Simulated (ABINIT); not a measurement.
CuO:

```
CELL_PARAMETERS angstrom
2.34465 -1.71340 0.00000
2.34465 1.71340 0.00000
-0.86055 0.00000 5.05944
ATOMIC_POSITIONS crystal
Cu 0.00320 0.49680 0.00000
Cu 0.49680 0.00320 0.50000
O 0.57140 0.40560 0.25370
O 0.40560 0.57140 0.75370
```

| Quantity | Value |
| --- | --- |
| Program | ABINIT 10.8.3 (patched build) |
| Task | single point |
| Functional | PBE |
| Potentials or basis | JTH PAW PBE v2.0 |
| Cutoff | 707 eV |
| k mesh | 10 × 10 × 5 |
| Occupations | fermi-dirac, width 0.05 eV |
| Spin | no spin polarisation |

On this cell: pressure 5.5 GPa; largest force 0.773 eV/Å; band gap on the k mesh none (metal or under the smearing width).

The same run follows on a disturbed copy (atoms moved at random, drawn with an rms of 0.05 Å):

```
CELL_PARAMETERS angstrom
2.34465 -1.71340 0.00000
2.34465 1.71340 0.00000
-0.86055 0.00000 5.05944
ATOMIC_POSITIONS crystal
Cu 0.01210 0.48360 0.99524
Cu 0.50514 0.00741 0.49728
O 0.56592 0.41173 0.26099
O 0.41055 0.57988 0.75814
```

Problem. What changes?

Solution. The energy (extrapolated to zero smearing) moves by +16.4 meV/atom; pressure 6.6 GPa; largest force 1.304 eV/Å; band gap on the k mesh none (metal or under the smearing width).

Forces in eV/Å, atoms in the order of the input:
```
Cu  -0.710  0.488  0.692
Cu  -0.904 -0.301  0.815
O    0.921  0.251 -0.888
O    0.694 -0.439 -0.619
```

Stress tensor (GPa, compression positive):
```
 6.92  0.33 -2.86
 0.33  6.73 -0.60
-2.86 -0.60  6.08
```

Caveats: the run has no spin polarisation; semilocal functionals often make such compounds metallic where correlation or magnetic order opens a gap, which also shifts bond lengths.

Run times: of two timed runs behind this (PBE single point; inputs of 4 atoms), the shorter needed 84 s of wall time and the longer 2.6 min, on 4 MPI ranks of Arm Neoverse V2. Launch command: `mpirun --bind-to none -np 4 abinit run.abi > log 2>&1`. The hosts were shared with other jobs, which can slow a run.
